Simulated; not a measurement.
Input and command of a calculation (plane waves; scalar-relativistic PAW potentials unless the input names others):

```yaml
crystal:
  lattice:
    - [3.6483562294, 0.0, 0.0]
    - [-1.8241781147, 3.1595691767, 0.0]
    - [0.0, 0.0, 6.7984556864]
  atoms:
    - { symbol: Zr, position: [0.0, 0.0, 0.0] }
    - { symbol: S, position: [0.6666666667, 0.3333333333, 0.7856836137] }
    - { symbol: S, position: [0.3333333333, 0.6666666667, 0.2143163863] }
basis:
  ecutwfc: 420
  ecutrho_ratio: 0
kpoints:
  mp_grid: { grid: [12, 12, 4] }
hamiltonian:
  xc: pbe
scf:
  occupations: { method: gaussian, width: 0.02 }
  max_iter: 60
output:
  forces: true
  eigenvalues: true
  stress: true
relax:
  adjacent_minimum: "off"
  f_tol: 0.008
  max_steps: 40
  cell: { stress_tol: 0.015, fix: [a, b, gamma] }
```

```bash
dft run input.yaml --threads 1 --pin off --max-ram 2560MiB --backend cpu --events-out ev --progress --plain --runs-dir out
```

Task: What will the program do with this input?

Result: The program refuses it, because of a density cutoff too low for products of the waves, which reach up to 4 times the waves' cutoff (basis.ecutrho_ratio: not typed → 0). Without that key it is accepted.

Abridged log:
```
Error: invalid value for `basis.ecutrho_ratio`: must be in [1, 1024]; got 0
```